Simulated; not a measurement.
# CaSi2: properties at the relaxed cell, part 3 of 4

Aim: for CaSi2, fit an equation of state.

DFT PBE, scalar-relativistic, plane waves, PAW. Earlier steps stand in the parts before.

**5. Volume × 1.06**

input.yaml

```yaml
crystal:
  lattice:
    - [1.9590505974, 1.1310583898, 5.3897563555]
    - [-1.9590505974, 1.1310583898, 5.3897563555]
    - [0.0, -2.2621167795, 5.3897563555]
  atoms:
    - { symbol: Ca, position: [0.0, 0.0, 0.0] }
    - { symbol: Si, position: [0.8030441423, 0.8030441423, 0.8030441423] }
    - { symbol: Si, position: [0.1969558577, 0.1969558577, 0.1969558577] }
basis:
  ecutwfc: 420
kpoints:
  mp_grid: { grid: [12, 12, 12] }
hamiltonian:
  xc: pbe
scf:
  occupations: { method: gaussian, width: 0.1 }
output:
  forces: true
  stress: true
  eigenvalues: true
relax:
  adjacent_minimum: "off"
  f_tol: 0.01
  max_steps: 30
  cell: { stress_tol: 0.1, fix: [volume] }
```

The run is started by

```sh
$ dft run input.yaml --threads 1 --pin off --max-ram 2560MiB --backend cpu --events-out ev --progress --plain --runs-dir out
```

Output:

```text
Warning: RAYON_NUM_THREADS=1 ignored (pool sized by the plan → 1); use --threads N
basis.fft_grid_basis auto: the FFT boxes are laid along the combinations [[1, 0, -1], [0, 1, -1], [0, 0, 1]] of the cell's own vectors, 3.918, 3.918 and 5.845 Å long. The dense box has 27×27×40 points. Along the cell's own vectors, as sized, it would have 40×40×40, 2.19 times as many. Of the 12 symmetry operations that the crystal satisfies within crystal.symmetry.tolerance (time reversal apart; of a slab, those that keep its plane) the dense box along the cell's own vectors carries 12, and the one as laid loses 8 of those. basis.fft_grid_basis: typed keeps the cell's own vectors: state it where this run's energies or levels are differenced outside the engine with another run's, or held beside a run that keeps those vectors.
Engine: dft, aarch64-unknown-linux-gnu
Pseudopotentials: kind: paw
Pseudopotential: Ca, paw, valence charge 10, recommended cutoff 420 eV (normal), Ca.paw
Pseudopotential: Si, paw, valence charge 4, recommended cutoff 420 eV (normal), Si.paw
Functional definition: PBE
  parameter kappa = 0.804
  parameter beta = 0.06672455060314922
  exchange = pbe_x(kappa = kappa, mu = beta*pi^2/3)
  correlation = pbe_c(beta = beta)
Crystal: 3 atoms, lattice volume = 71.656 Å³
Basis set: ecut = 420 eV, 1435 PW (Γ), FFT grids on a1−a3, a2−a3, a3, exchange–correlation on 54×54×80 points (8 copies of the dense FFT grid, shifted against one another)
Bands: 13, of which v1, the nominal top of the filled ones, is band 9 counted from 1 (8 counted from 0)
Symmetry: 12 space group operations
Space group: R-3m (ITA 166), of the structure as read, at distance tolerance 4.2e-5 Å
k-points: 189 of 1728
Non-local potential: Ca, projectors of the file, l = 0: 3, l = 1: 2, l = 2: 2
Non-local potential: Si, projectors of the file, l = 0: 2, l = 1: 2, l = 2: 2
PAW form: soft (Blöchl's): semilocal exchange-correlation on the pseudo side does not see the compensation charge
PAW one-centre angular grid: Ca, 110 points (default); XC on 64 Gauss nodes
PAW one-centre angular grid: Si, 110 points (default); XC on 64 Gauss nodes
Initial density: superposition of atomic densities (neutral atoms: chi_scale 0, normalization atom), corrected by the library's trained network
Initial wavefunctions: pseudopotential atomic-orbital guess
Functional: x = pbe(κ = 0.804, μ = 0.2195149727645171), c = pbe(β = 0.06672455060314922)
SCF iter   1: F=—  HF=-3089.589954 eV  |F-HF|=—  |Δ(HF+E_count)|=         —  Δρ=1.72e-3  dr2=2.71e-3  ethr=1.77e-3  ⟨swp⟩=7.2  Hψ=17951  notcnv=0
preconditioner: auto → Kerker (q_TF=auto, 2.167 Å⁻¹)  [metal: Δε(μ)=0.021 eV  Ē_g=6.670 eV  σ=0.100 eV  W_gap=0.12  n_scr=14 (ndim 8)  ℏωp=13.9 eV  f_vac=0.000  D(μ)=0.76/eV (n_scr^D=2)]
SCF iter   2: F=—  HF=-3089.590166 eV  |F-HF|=—  |Δ(HF+E_count)|=   2.12e-4  Δρ=1.11e-3  dr2=1.13e-3  ethr=1.51e-5  ⟨swp⟩=1.9  Hψ=4399  notcnv=0
SCF iter   3: F=—  HF=-3089.590300 eV  |F-HF|=—  |Δ(HF+E_count)|=   1.34e-4  Δρ=2.33e-4  dr2=1.28e-4  ethr=6.28e-6  ⟨swp⟩=2.5  Hψ=3916  notcnv=0
SCF iter   4: F=—  HF=-3089.590294 eV  |F-HF|=—  |Δ(HF+E_count)|=   5.89e-6  Δρ=1.41e-4  dr2=4.02e-5  ethr=7.10e-7  ⟨swp⟩=1.7  Hψ=2595  notcnv=0
SCF iter   5: F=—  HF=-3089.590290 eV  |F-HF|=—  |Δ(HF+E_count)|=   3.75e-6  Δρ=2.93e-5  dr2=1.74e-6  ethr=2.24e-7  ⟨swp⟩=2.0  Hψ=3063  notcnv=0
SCF iter   6: F=-3089.590290 eV  HF=-3089.590290 eV  |F-HF|=1.38e-10  |Δ(HF+E_count)|=   4.36e-8  Δρ=6.13e-6  dr2=5.65e-8  ethr=5.56e-10  ⟨swp⟩=4.1  Hψ=12783  notcnv=0
SCF 1 converged in 6 iterations: F = -3089.590290 eV  dr2 = 5.65e-8
relax step   1: F+E_penalty+E_count = -3089.59028984 eV  Δ(F+E_penalty+E_count) = +0.000e0 eV  max|allowed force component| = 7.094e-2 eV/Å  Δτ_max = 0.0000 Å  P = -3.293 GPa  Ω = 71.656 Å³  fix = [volume]  reactions: volume -3.293 GPa  (6 SCF iters, dr2 threshold 1.00e-7 eV, accepted)
Initial density: handed on by an earlier stage of this run
Initial wavefunctions: those handed on with the density
iter 1 solved again at ethr=1.33e-7 eV; its pass at ethr=3.10e-3 eV (dr2=2.40e-5 eV) is discarded
SCF iter   1: F=—  HF=-3089.590705 eV  |F-HF|=—  |Δ(HF+E_count)|=         —  Δρ=1.96e-4  dr2=2.72e-5  ethr=1.33e-7  ⟨swp⟩=2.7  Hψ=17865  notcnv=0
preconditioner: auto → Kerker (q_TF=auto, 2.167 Å⁻¹)  [metal: Δε(μ)=0.009 eV  Ē_g=6.670 eV  σ=0.100 eV  W_gap=0.05  n_scr=14 (ndim 8)  ℏωp=13.9 eV  f_vac=0.000  D(μ)=0.76/eV (n_scr^D=2)]
SCF iter   2: F=—  HF=-3089.590700 eV  |F-HF|=—  |Δ(HF+E_count)|=   5.33e-6  Δρ=1.18e-4  dr2=1.01e-5  ethr=1.33e-7  ⟨swp⟩=1.0  Hψ=2457  notcnv=0
SCF iter   3: F=-3089.590698 eV  HF=-3089.590698 eV  |F-HF|=5.34e-9  |Δ(HF+E_count)|=   1.62e-6  Δρ=1.51e-5  dr2=2.86e-7  ethr=1.67e-9  ⟨swp⟩=4.3  Hψ=12332  notcnv=0
SCF 2 converged in 3 iterations: F = -3089.590698 eV  dr2 = 2.86e-7
relax step   2: F+E_penalty+E_count = -3089.59069831 eV  Δ(F+E_penalty+E_count) = -4.085e-4 eV  max|allowed force component| = 9.550e-4 eV/Å  Δτ_max = 0.0059 Å  P = -3.231 GPa  Ω = 71.656 Å³  fix = [volume]  reactions: volume -3.231 GPa  (3 SCF iters, dr2 threshold 3.00e-7 eV, accepted)
iter 1 solved again at ethr=3.69e-8 eV; its pass at ethr=3.10e-3 eV (dr2=6.64e-6 eV) is discarded
SCF iter   1: F=—  HF=-3089.590740 eV  |F-HF|=—  |Δ(HF+E_count)|=         —  Δρ=7.57e-5  dr2=7.20e-6  ethr=3.69e-8  ⟨swp⟩=2.1  Hψ=18483  notcnv=0
preconditioner: auto → Kerker (q_TF=auto, 2.167 Å⁻¹)  [metal: Δε(μ)=0.016 eV  Ē_g=6.669 eV  σ=0.100 eV  W_gap=0.09  n_scr=14 (ndim 8)  ℏωp=13.9 eV  f_vac=0.000  D(μ)=0.76/eV (n_scr^D=2)]
SCF iter   2: F=—  HF=-3089.590737 eV  |F-HF|=—  |Δ(HF+E_count)|=   3.12e-6  Δρ=4.45e-5  dr2=2.45e-6  ethr=3.69e-8  ⟨swp⟩=1.3  Hψ=2618  notcnv=0
SCF iter   3: F=—  HF=-3089.590737 eV  |F-HF|=—  |Δ(HF+E_count)|=   4.76e-7  Δρ=6.35e-6  dr2=6.44e-8  ethr=1.36e-8  ⟨swp⟩=2.0  Hψ=3088  notcnv=0
SCF iter   4: F=-3089.590737 eV  HF=-3089.590737 eV  |F-HF|=1.55e-10  |Δ(HF+E_count)|=   9.79e-9  Δρ=1.98e-6  dr2=3.38e-9  ethr=1.47e-10  ⟨swp⟩=4.4  Hψ=9294  notcnv=0
the search or the solves at the SCF's close seem to have found levels that the self-consistency loop had missed (the run counts 1). By its estimate they hold under 1e-12 electrons; where the run keeps them, the occupations were computed again with them
SCF 3 converged in 4 iterations: F = -3089.590737 eV  dr2 = 3.38e-9
relax step   3: F+E_penalty+E_count = -3089.59073658 eV  Δ(F+E_penalty+E_count) = -3.826e-5 eV  max|allowed force component| = 1.695e-4 eV/Å  Δτ_max = 0.0002 Å  P = -3.226 GPa  Ω = 71.656 Å³  energy of the carried Pulay correction = +5.485e-16 eV  fix = [volume]  reactions: volume -3.226 GPa  (4 SCF iters, dr2 threshold 2.64e-8 eV, accepted)
Initial wavefunctions: pseudopotential atomic-orbital guess (no wavefunctions were taken with the density)
iter 1 solved again at ethr=3.63e-7 eV; its pass at ethr=3.10e-3 eV (dr2=6.53e-5 eV) is discarded
SCF iter   1: F=—  HF=-3089.590739 eV  |F-HF|=—  |Δ(HF+E_count)|=         —  Δρ=2.20e-6  dr2=3.65e-9  ethr=3.63e-7  ⟨swp⟩=3.0  Hψ=24239  notcnv=0
eigensolver tolerance schedule: the retry pair's looser diagonalisation over-reported the residual by 17852.45 of it (diagonalisation noise at an unbounded share of the residual, at the tolerance the schedule requests for it); recorded, not acted on — ethr = c·dr2/N_el stays at c = 1.0e-1
preconditioner: auto → Kerker (q_TF=auto, 2.167 Å⁻¹)  [metal: Δε(μ)=0.016 eV  Ē_g=6.668 eV  σ=0.100 eV  W_gap=0.09  n_scr=14 (ndim 8)  ℏωp=13.9 eV  f_vac=0.000  D(μ)=0.76/eV (n_scr^D=2)]
SCF iter   2: F=—  HF=-3089.590737 eV  |F-HF|=—  |Δ(HF+E_count)|=   2.44e-6  Δρ=1.33e-6  dr2=1.73e-9  ethr=2.03e-11  ⟨swp⟩=3.3  Hψ=5378  notcnv=0
SCF iter   3: F=—  HF=-3089.590737 eV  |F-HF|=—  |Δ(HF+E_count)|=  4.21e-10  Δρ=4.93e-7  dr2=2.10e-10  ethr=9.62e-12  ⟨swp⟩=2.5  Hψ=3407  notcnv=0
SCF iter   4: F=-3089.590737 eV  HF=-3089.590737 eV  |F-HF|=2.36e-11  |Δ(HF+E_count)|=  2.73e-12  Δρ=3.20e-7  dr2=4.63e-11  ethr=1.00e-12  ⟨swp⟩=4.8  Hψ=9747  notcnv=0
SCF 4 converged in 4 iterations: F = -3089.590737 eV  dr2 = 4.63e-11
relax step   4: F+E_penalty+E_count = -3089.59073696 eV  Δ(F+E_penalty+E_count) = -3.776e-7 eV  max|allowed force component| = 1.679e-4 eV/Å  Δτ_max = 0.0000 Å  P = -3.226 GPa  Ω = 71.656 Å³  fix = [volume]  reactions: volume -3.226 GPa  stress off target by 1.00e-2 GPa on what of the cell is left free  SCF on the basis re-selected at this cell (its energy is not comparable with the rows above)  (4 SCF iters)
basis re-selected at this cell: Δ(F+E_penalty+E_count) = -3.776e-7 eV, ΔP = +0.000 GPa vs the last step (what re-selecting the basis moved, of the pressure what is left beyond the Pulay correction that the steps carried, after the strain that the cell walked since its last selection, with what the two solves' SCF thresholds leave and, on support functions, any second-order correction that the steps lacked; it is no measure of the basis error at this ecutwfc). This SCF's stress stands 1.00e-2 GPa from its target on what of the cell is left free (relax.cell.stress_tol is 1.00e-1 GPa) and its largest allowed force component is 1.68e-4 eV/Å (relax.f_tol is 1.00e-2 eV/Å): within both
SCF converged after 4 iterations
Free energy (F): -3089.590737 eV
Harris-Foulkes:  -3089.590737 eV  (|F-HF|=2.36e-11)
Internal energy: -3089.586947 eV  (E = F + TS)
E sigma→0 (E₀):  -3089.588842 eV
Entropy (-TS):   -0.003790 eV (-1.263 meV/atom)
Fermi energy:    6.856122 eV
--- Per-component energies (eV) ---
  E_band       = -138.743874
  E_kinetic    = 356.083251
  E_local      = -862.155522  (includes V_loc(G=0)·N_el)
  E_nonlocal   = 114.607431
  E_hartree    = 292.717799
  E_xc         = -246.831755
  E_vxc        = -263.657704  (∫ρ·V_xc dr)
  E_paw        = -1883.447338  (= ΣΔE_a)
  E_vpaw       = -69.056936  (= ΣTr[D̂ρ^β])
  E_aug_tail   = 0.000006  (compensation charges beyond the density's cutoff)
  E_ewald      = -860.560819
  E_smearing   = -0.003790  (= −TS)
  E_closure    = 0.000000  (closes the sum)
  Σ components = -3089.590737   (vs F -3089.590737, Δ=0.00e0)
--- Forces (eV/Å), atoms counted from 1 ---
  atom   1  Ca    -0.00000000     0.00000000     0.00000000
  atom   2  Si     0.00000000    -0.00000000    -0.00016786
  atom   3  Si     0.00000000     0.00000000     0.00016786
  max |Σ_I F_I| component: 8.13e-20 eV/Å
--- Stress (GPa, compression-positive) ---
       -3.231129      -0.000000      -0.000000
       -0.000000      -3.231129       0.000000
       -0.000000       0.000000      -3.216107
  P = ⅓ Tr σ = -3.2261 GPa (-32.261 kbar)
--- Band table (eV; the first three rows and the last of 189) ---
  k-point 0: bands = ["-34.4959", "-15.5072", "-15.4835", "-15.4835", "-4.1453", "2.5248", "4.4741", "5.7710", "5.7710", "8.3147", "9.6155", "9.6155", "9.6215"]
  k-point 1: bands = ["-34.4953", "-15.5060", "-15.4913", "-15.4853", "-4.0630", "2.5083", "4.5852", "5.2001", "5.6323", "8.7278", "9.3505", "9.4230", "9.6853"]
  k-point 2: bands = ["-34.4936", "-15.5125", "-15.5025", "-15.4902", "-3.8193", "2.4007", "4.2415", "4.8912", "5.3089", "8.5090", "8.9994", "9.4924", "10.3742"]
  k-point 188: bands = ["-34.4959", "-15.5154", "-15.4836", "-15.4836", "-3.8971", "1.0792", "6.0535", "6.0535", "7.1837", "8.1079", "8.4660", "8.4660", "8.8790"]
--- Relaxed structure (3 steps of the walk, 3 accepted, 1 SCFs on fresh bases) ---
  F+E_penalty+E_count = -3089.59073696 eV   max|allowed force component| = 1.679e-4 eV/Å   (the final SCF, on the basis selected at the relaxed cell)
  cell:  # Å, volume = 71.6558 Å³
    - [1.9580879174311916, 1.130502586242535, 5.395057328872686]
    - [-1.9580879174311916, 1.130502586242535, 5.395057328872686]
    - [7.8987850681819e-34, -2.2610051724350204, 5.395057328883174]
  atoms:
    - { symbol: Ca, position: [-2.2351086043135277e-21, -2.235108604313603e-21, -2.2351086043484525e-21] }
    - { symbol: Si, position: [0.803422082539308, 0.803422082539308, 0.8034220825393079] }
    - { symbol: Si, position: [0.19657791746069223, 0.19657791746069223, 0.1965779174606922] }
```

Wall time 43 s (1 thread of Arm Neoverse V1, shared host); peak memory 0.45 GiB.

The steps of the relaxation:

| step | energy from step 1 (eV/cell) | largest force component (eV/Å) | pressure (GPa) | volume (Å³) |
| --- | --- | --- | --- | --- |
| 1 | 0.0000 | 0.0709 | -3.29 | 71.66 |
| 2 | -0.0004 | 0.0010 | -3.23 | 71.66 |
| 3 | -0.0004 | 0.0002 | -3.23 | 71.66 |
| 4 | -0.0004 | 0.0002 | -3.23 | 71.66 |

Step 1 is the start. Step 4 repeats the geometry before it on a plane-wave basis chosen anew for that cell, so its energy need not be comparable with the rows above.

Lengths and angles in the start's conventional setting:

|  | before | after | change |
| --- | --- | --- | --- |
| a (Å) | 3.918 | 3.916 | 0.0 % |
| b (Å) | 3.918 | 3.916 | 0.0 % |
| c (Å) | 16.169 | 16.185 | +0.1 % |
| volume (Å³/atom) | 23.89 | 23.89 | 0.0 % |
| shortest distance (Å) | 2.465 | 2.460 | -0.2 % |
| space group (0.01 Å) | R-3m | R-3m | same |

The run keeps the 12 symmetry operations of the start, so it could not have lowered the symmetry.

[end of part 3 of 4]
